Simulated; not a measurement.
## CsGeI₃ and CsGeBr3: one element swapped

```
I Cs Ge
1.0
     4.20657    2.42866    3.55985
    -4.20657    2.42866    3.55985
     0.00000   -4.85733    3.55985
I Cs Ge
3 1 1
Direct
  0.50693 0.99874 0.50693
  0.50693 0.50693 0.99874
  0.99874 0.50693 0.50693
  0.01000 0.01000 0.01000
  0.53943 0.53943 0.53943
```

All energies were calculated with an electronic-structure code (r2SCAN; 500 eV; 4×4×4 Γ-centred mesh; gaussian occupations of width 0.038 eV). Spin: none. Single points at fixed atoms.

Now every I is replaced by Br on the same fractional sites, and the cell goes from 43.64 to 36.31 Å³ an atom (a = 5.664 Å, b = 5.664 Å, c = 5.664 Å, α = 88.62°, β = 88.62°, γ = 88.62°; 6×6×6 Γ-centred mesh, fermi-dirac occupations of width 0.100 eV).

Problem. How do gap, charges, pressure and binding respond?

Solution. The runs give:

```tsv
quantity	CsGeI₃	CsGeBr3
gap on the mesh (eV)	1.01	1.30
pressure (GPa)	0.2	-0.5
formation energy (eV/atom)	-0.928	-1.236
```

Mean Bader charges in e: I -0.53 becomes Br -0.62; Cs +0.87 → +0.88, Ge +0.73 → +0.98. Br is more electronegative than I (Pauling 2.96 against 2.66); its site moves by -0.09 e an atom, and Ge by +0.25. The gap on the mesh goes from 1.01 to 1.30 eV. At these unrelaxed cells the formation energy of CsGeBr3 is the lower, by 0.31 eV an atom.

Origins: CsGeI3, a database entry at a slightly scaled volume; CsGeBr3, a known structure type with other elements put in, at an estimated volume. An invented cell need not be a known compound.

Caveats: atoms and cells are not relaxed; no spin-orbit coupling, which can shift gaps by tenths of an eV; pressure is positive in compression; a dash marks a value that doesn't apply or isn't given.

Time and hardware: of two timed runs behind this (inputs of 5 atoms), the shorter took 1.9 min of wall time and the longer 2.2 min, on one thread of Arm Neoverse V2 (where recorded). Some hosts were shared, and the program was a development build.
